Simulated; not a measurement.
## Nuclear-site quantities of CaPd as the cell is scaled

```
Ca Pd
1.0
     3.50569    0.00000    0.00000
     0.00000    3.50569    0.00000
     0.00000    0.00000    3.50569
Ca Pd
1 1
Cartesian
  0.0000 0.0000 0.0000
  1.7528 1.7528 1.7528
```

Atom numbers follow the list: Ca1, Pd2.

Structure from Materials Project entry mp-213 (possibly hypothetical), not relaxed further.

Spin polarisation is left out, and whether a magnetic state lies lower isn't shown here.

Computed with DFT, PBEsol, all-electron PAW with datasets made for the crystal, scalar-relativistic.

Settings: a Γ-centred 12×12×12 k mesh, Fermi–Dirac smearing of 0.05 eV, cutoff 260 eV (chosen by the program for this cell), no spin polarisation.

The contact density is the mean electron density over the nuclear volume; its changes follow the s electrons' response to bonding and compression. Changes below are taken from the unscaled cell, where it is 41187.5 e/Å³ at Ca1, 864374 e/Å³ at Pd2.

```
V/V(cell)  P (GPa)  Δρ(0) Ca1 (e/Å³)  Δρ(0) Pd2 (e/Å³)
   0.9405      2.0                 ?                 ?
   1.0000     -1.9              0.00              0.00
   1.0600     -4.7             -0.46                 ?
```

(1) Give the missing entry: row "0.9405", column "Δρ(0) Pd2 (e/Å³)".

(2) Fill in "Δρ(0) Pd2 (e/Å³)" for the row "1.0600".

(3) Fill in "Δρ(0) Ca1 (e/Å³)" for the row "0.9405".

The datasets are made afresh for each cell, so very small changes are uncertain.

Answers

(1) 5.94.

(2) -5.36.

(3) 0.53.

Run times: 3 timed runs behind this (inputs of 2 atoms) needed 9.9 to 16 s of wall time each, on one thread of Arm Neoverse V1. Launch command: `dft run input.yaml --threads 1 --pin off --max-ram 2048MiB --backend cpu --events-out ev --progress --plain --runs-dir out`. The hosts were shared, so the times are rough. The program was a development build.
